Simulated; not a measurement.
Input and command of a calculation (plane waves; scalar-relativistic PAW potentials unless the input names others):

```yaml
crystal:
  lattice:
    - [2.6711069402, 1.542164311, 5.5687972958]
    - [-2.6711069402, 1.542164311, 5.5687972958]
    - [0.0, -3.0843286219, 5.5687972958]
  atoms:
    - { symbol: Ag, position: [0.6387747, 0.6387747, 0.6387747] }
    - { symbol: Ag, position: [0.3612253, 0.3612253, 0.3612253] }
    - { symbol: Sb, position: [0.83714144, 0.83714144, 0.83714144] }
    - { symbol: Sb, position: [0.16285856, 0.16285856, 0.16285856] }
    - { symbol: O, position: [0.18504996, 0.95583413, 0.56017182] }
    - { symbol: O, position: [0.43982818, 0.81495004, 0.04416587] }
    - { symbol: O, position: [0.04416587, 0.43982818, 0.81495004] }
    - { symbol: O, position: [0.95583413, 0.56017182, 0.18504996] }
    - { symbol: O, position: [0.56017182, 0.18504996, 0.95583413] }
    - { symbol: O, position: [0.81495004, 0.04416587, 0.43982818] }
basis:
  ecutwfc: 420
kpoints:
  mp_grid: { grid: [12, 12, 12] }
hamiltonian:
  xcs: pbe
scf:
  occupations: { method: gaussian, width: 0.01 }
  max_iter: 75
output:
  forces: true
  eigenvalues: true
  stress: true
```

```bash
dft run input.yaml --threads 2 --pin off --max-ram 5120MiB --backend cpu --events-out ev --progress --plain --runs-dir out
```

Will this input run?

The program refuses it, because of a misspelt key (the key hamiltonian.xc typed as xcs). With the key spelt rightly it is accepted.

Abridged log:
```
Error: YAML parse error: error: line 22 column 3: unknown field `xcs`, expected one of xc, dispersion, noncollinear_xc, pseudopotentials, hubbard, deformation_potential_offset, integrals
  --> <input>:22:3
   |
20 |   mp_grid: { grid: [12, 12, 12] }
21 | hamiltonian:
22 |   xcs: pbe
   |   ^ unknown field `xcs`, expected one of xc, dispersion, noncollinear_xc, pseudopotentials, hubbard, deformation_potential_offset, integrals
23 | scf:
24 |   occupations: { method: gaussian, width: 0.01 }
   |
```